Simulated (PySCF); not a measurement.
Write an ASE script for PySCF 2.14.0 that does the following.

* Task: atomic charges
* Functional: r2SCAN
* Potentials or basis: DZVP-MOLOPT-HYB/GTH-HYB (UZH) (potentials made for PBE0)
* k mesh: 2 × 2 × 2
* Occupations: fermi-dirac, width 0.05 eV
* Spin: no spin polarisation
* Density cutoff: 50 Ha
* Exponents discarded below (exp_to_discard): 0.02 1/bohr^2
* Potentials: As GTH-HYB-q5, Sn GTH-HYB-q4
* conv_tol: 1e-07 Ha
* max_cycle: 60
* Coulomb method: Gaussian density fitting (GDF)
* Grid for exchange and correlation: uniform
* Three-centre integrals: read from an earlier run's file

SnAs:

```xyz
2
Lattice="0.0000 2.8405 2.8405 2.8405 0.0000 2.8405 2.8405 2.8405 0.0000" Properties=species:S:1:pos:R:3 pbc="T T T"
Sn    0.0000    0.0000    0.0000
As    2.8405    2.8405    2.8405
```

One way to write it, as run:

run.py

```python
import json
import numpy as np
from pyscf.pbc import gto, scf, dft, df
from pyscf.pbc.tools import pyscf_ase
from ase.spacegroup import crystal

atoms = crystal(['Sn', 'As'], [[0.0, 0.0, 0.0], [0.5, 0.0, 0.0]],
                spacegroup=225, setting=1, cellpar=[5.681, 5.681, 5.681, 90.0, 90.0, 90.0], primitive_cell=True)  # Fm-3m: Sn 4a, As 4b
cell = pyscf_ase.cell_from_ase(atoms)
cell.basis = {'As': 'DZVP-MOLOPT-HYB-GTH-q5', 'Sn': 'DZVP-MOLOPT-HYB-GTH-q4'}
cell.pseudo = {'As': 'GTH-HYB-q5', 'Sn': 'GTH-HYB-q4'}
cell.ke_cutoff = 50  # hartree
cell.exp_to_discard = 0.02
cell.precision = 1e-08
cell.max_memory = 5040  # MB
cell.verbose = 4
cell.build()

res = {}
kpts = cell.make_kpts([2, 2, 2])
mf = dft.KRKS(cell, kpts, xc='r2scan')
mf = mf.density_fit()
mf.with_df._cderi = 'cderi.h5'  # three-centre integrals saved by an earlier run on this cell, basis and mesh
mf.grids = dft.gen_grid.UniformGrids(cell)
mf = mf.smearing(sigma=0.00183747, method='fermi')  # hartree
mf.conv_tol = 1e-07
mf.max_cycle = 60

mf.kernel()
res.update(converged=bool(mf.converged), e_tot=mf.e_tot, nelec=cell.nelectron, nao=cell.nao, mesh=list(map(int, cell.mesh)), a=cell.lattice_vectors().tolist(), coords=cell.atom_coords().tolist(),
           mo_energy=[np.real(x).tolist() for x in mf.mo_energy], mo_occ=[np.real(x).tolist() for x in mf.mo_occ])
res.update(e_free=mf.e_free, e_zero=mf.e_zero)
res.update(kpts=cell.get_scaled_kpts(kpts).tolist())
res['parts'] = {k: float(np.real(v)) for k, v in mf.scf_summary.items() if np.isscalar(v)}
json.dump(res, open('results.json', 'w'))
if not mf.converged:
    raise SystemExit('SCF not converged')

print('levels (eV)')
for i, kp in enumerate(res['kpts'][:40]):
    print('k %7.4f %7.4f %7.4f  ' % tuple(kp), ' '.join('%.3f' % (x * 27.211386) for x in res['mo_energy'][i][:10]))

# Mulliken populations
dm, s = np.asarray(mf.make_rdm1()), np.asarray(mf.get_ovlp())
sites = cell.aoslice_by_atom()[:, 2:]
tot = np.einsum('kij,kji->i', dm, s).real / len(kpts)
res['mulliken'] = [cell.atom_charge(i) - tot[a0:a1].sum() for i, (a0, a1) in enumerate(sites)]
print('Mulliken charges', np.round(res['mulliken'], 5))
res['meta_lowdin'] = mf.mulliken_meta()[1].tolist()
res['done'] = True
json.dump(res, open('results.json', 'w'))
```

Potentials or basis: DZVP-MOLOPT-HYB/GTH-HYB (UZH) (potentials made for PBE0).

Launch:

```console
$ OMP_NUM_THREADS=4 python -u run.py > log
```

It gave:

```yaml
Band_gap_on_the_k_mesh: none (metal or under the smearing width)
Meta-löwdin_charges: Sn +0.09; As -0.09 e
```

Caveat: the k mesh is coarse (spacing up to 0.96 Å⁻¹), so the values aren't converged; population charges move with the basis; the basis of atomic orbitals isn't converged, which shifts pressures, moduli and gaps.

It took 13 s on 4 threads of AMD EPYC 7R43 64-Core Processor (Zen 3), with other jobs on the host, peak memory 0.41 GiB.
